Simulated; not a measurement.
## CdGeP₂: short molecular dynamics at 1200 K

Level of theory: DFT PBEsol, scalar-relativistic, plane waves, PAW. The runs took a 420 eV cutoff, a shifted (0.5, 0.5, 0.5 steps) 2×2×2 mesh and Fermi–Dirac smearing (0.1 eV). The mesh is coarse. No spin polarisation.

16 atoms, starting at 1.04 times the perfect crystal's volume (space group I-42d, the cell as given, not relaxed at this level); Langevin thermostat at 1200 K (friction 0.05 fs⁻¹), fixed cell; 30 steps of 1.5 fs. The run is short and not equilibrated.

First frame:

```
Cd Ge P
1.0
     2.90675    2.90675   -5.45333
     2.90675    2.90675    5.45333
     5.81351   -5.81351    0.00000
Cd Ge P
4 4 8
Direct
  0.00000 0.00000 0.00000
  0.50000 0.50000 0.50000
  0.00000 0.50000 0.75000
  0.50000 0.00000 0.25000
  0.50000 0.50000 0.00000
  0.00000 0.00000 0.50000
  0.00000 0.50000 0.25000
  0.50000 0.00000 0.75000
  0.14195 0.39195 0.01695
  0.64195 0.89195 0.51695
  0.60805 0.35805 0.76695
  0.10805 0.85805 0.26695
  0.60805 0.85805 0.98305
  0.10805 0.35805 0.48305
  0.64195 0.39195 0.23305
  0.14195 0.89195 0.73305
```

| Quantity | Value |
| --- | --- |
| Mean temperature over the second half | 858 K |
| Mean pressure over the second half (kinetic part included) | -0.5 GPa |
| Mean potential energy above the perfect crystal (as given, at volume ratio 1; besides heat the difference comes from the volume, 4 % larger, and the crystal's own forces of up to 0.25 eV/Å; its own run had another smearing, without effect beside its gap) | 126 meV/atom |
| Mean-square drift of Cd from first to last step (mean shift of all atoms removed) | 0.02 Å² |
| Mean-square drift of Ge from first to last step (mean shift of all atoms removed) | 0.04 Å² |
| Mean-square drift of P from first to last step (mean shift of all atoms removed) | 0.05 Å² |

Pair distribution functions g(r), second half of the run, up to half the cell's height:

```
r (Å) Cd-P  Ge-P
 1.95   0.0   0.0
 2.05   0.0   1.1
 2.15   0.0   1.2
 2.25   0.0   6.7
 2.35   2.4  10.9
 2.45   3.4   3.7
 2.55   5.8   2.0
 2.65   5.4   1.0
 2.75   3.7   0.0
 2.85   0.1   0.0
 2.95   0.9   0.0
 3.05   0.0   0.0
 3.15   0.0   0.0
```

Along the run (potential energy from its first value; pressure with the kinetic part):

```tsv
t (fs)	T (K)	ΔE_pot (meV/atom)	P (GPa)
0.0	1125	0.0	-2.0
1.5	1228	0.8	-1.9
3.0	1186	3.0	-1.9
4.5	1295	6.2	-1.8
6.0	1251	10.4	-1.8
7.5	1287	15.1	-1.7
9.0	1306	20.5	-1.6
10.5	1188	26.3	-1.6
12.0	1301	32.0	-1.4
13.5	1295	38.6	-1.4
15.0	1391	46.6	-1.2
16.5	1304	54.6	-1.1
18.0	1121	62.2	-1.1
19.5	1227	70.3	-0.9
21.0	997	79.0	-0.9
22.5	1040	87.4	-0.8
24.0	1017	95.8	-0.6
25.5	1037	104.4	-0.5
27.0	1028	112.7	-0.4
28.5	850	119.3	-0.4
30.0	829	123.8	-0.3
31.5	714	127.3	-0.4
33.0	675	129.2	-0.4
34.5	808	128.9	-0.4
36.0	823	127.9	-0.4
37.5	807	127.1	-0.5
39.0	627	125.8	-0.6
40.5	740	123.4	-0.6
42.0	780	121.3	-0.7
43.5	935	119.9	-0.6
45.0	1016	118.5	-0.7
```

Wall-clock times with 16 atoms in the input: PBEsol single point, 3.2 s; PBEsol dynamics run, 86 s. They ran on 4 threads (processor not recorded). Launch command: `dft run input.yaml --threads 4 --pin off --max-ram 5120MiB --backend cpu --events-out ev --progress --plain --runs-dir out`. This isn't a like-for-like benchmark. The program was a development build.
